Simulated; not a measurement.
# All-electron card of TaAl$_{3}$

```
CELL_PARAMETERS angstrom
-1.92060 1.92060 4.27010
1.92060 -1.92060 4.27010
1.92060 1.92060 -4.27010
ATOMIC_POSITIONS crystal
Ta 0.50000 0.50000 0.00000
Al 0.00000 0.00000 0.00000
Al 0.75000 0.25000 0.50000
Al 0.25000 0.75000 0.50000
```

Atoms are numbered in the order listed.

The cell comes from COD entry 4312726, which wasn't checked; take it as a given geometry.

No spin–orbit coupling, which matters for the heavy atoms here.

Methods: DFT, LDA, all-electron LAPW, scalar-relativistic; DFT, LDA, PAW with the program's default frozen-core files, scalar-relativistic.

For LAPW: a Γ-centred 15×15×15 k mesh, Fermi–Dirac smearing of 0.05 eV, basis error target 1 meV/atom, no spin polarisation. PAW takes a cutoff of 420 eV at this cell (files made with PBE, cores remade for this functional). The runs share mesh, smearing and spin set-up. Values come from LAPW unless marked.

* Density of states at the Fermi level (0.2 eV bin): 0.61 states/eV per cell
* Bader charges (from the PAW run): Ta1 -0.98, Al2 +0.37, Al3 +0.31 e
* Band gap: none at this level of theory (metallic, semimetallic, or a small gap that the functional closes)
* Volume per atom: 15.75 Å³

Problem. Give the computed value. Stress xx, yy, zz (compression positive).

Solution. -4.95, -4.95, -4.72 GPa.

Problem. Give the computed value. Pressure at this cell.

Solution. -4.87 GPa.

Problem. Give the computed value. Löwdin charges (with 0.13 e of the cell spilling out of the atomic basis, so their sizes and signs hang on that basis).

Solution. Ta1 0.06, Al2 0.07, Al3 0.00 e.

Run times: of two timed runs behind this (inputs of 4 atoms), the shorter needed 75 s of wall time and the longer 3.1 min, on one thread of Arm Neoverse V2. Launch command: `dft run input.yaml --threads 1 --pin off --max-ram 4096MiB --backend cpu --events-out ev --progress --plain --runs-dir out`. The hosts were shared, so the times are rough. The program was a development build.
